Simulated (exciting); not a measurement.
## Fitting the PBEsol energy curve of LuAs

It takes space group Fm-3m (No. 225, cubic). Conventional cell: a = 5.676 Å, b = 5.676 Å, c = 5.676 Å, α = 90.00°, β = 90.00°, γ = 90.00°. Lu (site symmetry m-3m) is surrounded by 6 As at 2.84 Å. As (site symmetry m-3m) is surrounded by 6 Lu at 2.84 Å.

The cell is a database's computed one, not the measured one.

The cell was scaled at fixed shape and fractions and run with exciting, all-electron LAPW+lo, shipped species files, valence relativity iora*; PBEsol, k mesh 8 × 8 × 8 on the cell of 2 atoms, fermi-dirac occupations of 0.05 eV, no spin polarisation, no spin-orbit coupling. Energies are those that the program minimises, any entropy of the smearing included. For a metal such a mesh isn't converged to the digits shown.

```csv
V (Å³/atom),energy over the lowest row (meV/atom)
21.4908,4.32
21.9481,0.00
22.4053,1.02
22.8626,?
23.3198,16.68
23.7771,30.59
24.2343,47.99
```

Q: Fit the third-order Birch-Murnaghan form, give V0, B0 and B′, and predict the energy left open.

A: With y = (V0/V)^(2/3), E = E0 + (9 V0 B0/16) [(y - 1)³ B′ + (y - 1)² (6 - 4y)]. Least squares through the rows shown give V0 = 22.0874 Å³/atom, E0 = -0.21 meV, B0 = 86.01 GPa (1 eV/Å³ = 160.218 GPa) and B′ = 3.84, with a largest miss of 0.03 meV. At V = 22.8626 the form with these constants gives 6.70 meV; the run gave 6.77 meV an atom.
